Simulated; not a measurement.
Starting structure of a cell relaxation (symmetry kept):

Space group P-3m1 (No. 164). a = 4.216 Å, b = 4.216 Å, c = 7.271 Å, α = 90.00°, β = 90.00°, γ = 120.00°
| atom | site | symmetry | x | y | z |
| --- | --- | --- | --- | --- | --- |
| Sr | 1a | -3m. | 0.0000 | 0.0000 | 0.0000 |
| Zn | 2d | 3m. | 0.6667 | 0.3333 | 0.3713 |
| As | 2d | 3m. | 0.6667 | 0.3333 | 0.7279 |

Theory: DFT r2SCAN, scalar-relativistic, plane waves, PAW.

Cutoff 500 eV; k points 6×6×4 on the computed 5-atom cell (Γ-centred); Gaussian smearing, width 0.02 eV; no spin polarisation.

Task: What does it relax to?

Result: The volume falls by 0.02 Å³/atom to 22.36 Å³/atom, and the energy changes by under 0.1 meV/atom. Final structure:
```yaml
crystal:
  lattice:
    - [4.21459, 0.00000, 0.00000]
    - [-2.10730, 3.64994, 0.00000]
    - [0.00000, 0.00000, 7.26895]
  atoms:
    - { symbol: Sr, position: [0.00000, 0.00000, 0.00000] }
    - { symbol: Zn, position: [0.66667, 0.33333, 0.37141] }
    - { symbol: Zn, position: [0.33333, 0.66667, 0.62859] }
    - { symbol: As, position: [0.66667, 0.33333, 0.72789] }
    - { symbol: As, position: [0.33333, 0.66667, 0.27211] }
```

Cost: 1 run of about 0.26 core-minutes, on AMD EPYC 9R45 (Zen 5) (shared hosts).